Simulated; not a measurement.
## SCF settings study, Ru

The cell (2 atoms) is Ru as an experimental structure (space group P6_3/mmc). Source: COD entry 9017842, which need not be the ambient phase.

```
CELL_PARAMETERS angstrom
2.70580 0.00000 0.00000
-1.35290 2.34329 0.00000
0.00000 0.00000 4.28190
ATOMIC_POSITIONS crystal
Ru 0.33333 0.66667 0.25000
Ru 0.66667 0.33333 0.75000
```

Atoms are numbered from 1 in the order listed.

Computed with DFT, PBE, PAW, plane waves, scalar-relativistic.

* Plane-wave cutoff: 420 eV
* k-point mesh: 11×11×6 (Γ-centred)
* Occupations: Fermi–Dirac smearing, 0.05 eV
* Spin: off

The starting density is a sum of atomic densities corrected by a trained network, so it is already close to self-consistency.

The run was started with:
```sh
dft run input.yaml --threads 2 --pin off --max-ram 5120MiB --backend cpu --events-out ev --progress --plain --runs-dir out
```

Machine: 2 threads of Arm Neoverse V1 (shared host).

One run per row. The search for lower states is off throughout, and rows that name a mixer don't switch to direct minimisation unless they say so. “A, then B” is a new run with the settings A changed by B. Counts include iterations that the program adds to test a close or to solve more bands, and some failed runs stop two short of their limit.

| settings | iteration limit | outcome | wall time (s) | result against the default run |
| --- | --- | --- | --- | --- |
| default SCF settings | default | converged in 6 iterations | 1.2 | reference |
| linear mixing, β 0.05, no preconditioner | 60 | not converged after 60 iterations | 3.4 | slow |
| linear mixing, β 0.05, no preconditioner, then iteration limit raised to 200 | 200 | converged in 103 iterations | 5.5 | the same free energy |
| linear mixing, β 0.05, no preconditioner, then Kerker preconditioner added | 60 | not converged after 60 iterations | 3.3 | slow |
| linear mixing, β 0.05, no preconditioner, then β raised to 0.5 | 60 | converged in 9 iterations | 0.94 | the same free energy |
| Broyden, β 0.9, history 16, no preconditioner | 60 | converged in 4 iterations | 0.79 | the same free energy |
| Fermi–Dirac width 0.01 eV, no switch to direct minimisation | 60 | converged in 6 iterations | 0.9 | free energy shifted by +4.4 meV/atom, zero-width estimate shifted by +0.6 meV/atom, pressure 4.5 GPa against 4.6 |
| tetrahedron occupations | 60 | converged in 6 iterations | 1.2 | free energy shifted by +0.2 meV/atom, zero-width estimate shifted by -4.0 meV/atom, pressure 4.5 GPa against 4.6 |
| k-point mesh 6x6x3 | 60 | converged in 6 iterations | 0.38 | free energy shifted by +35.3 meV/atom, pressure 5.3 GPa against 4.6 |
| Broyden, β 1.0, history 4, no preconditioner | 60 | converged in 5 iterations | 0.8 | the same free energy |
| cutoff in an unknown unit | default | input refused | 0.02 | YAML parse error: error: line 13 column 12: unknown unit factor `ev/atom` [...] |
| direct minimisation | 150 | converged in 4 iterations | 2.2 | the same free energy |
| Broyden, β 0.7, preconditioner Kerker | 60 | converged in 5 iterations | 0.79 | the same free energy |

With the default settings (MSR1 mixing, preconditioner none) the run converges, with no gap on the k-mesh. At the default threshold and band count the same state takes 4 iterations at best (“Broyden, β 0.9, history 16, no preconditioner”) and 103 at worst (“linear mixing, β 0.05, no preconditioner, then iteration limit raised to 200”). 3 of 13 runs gave no result.
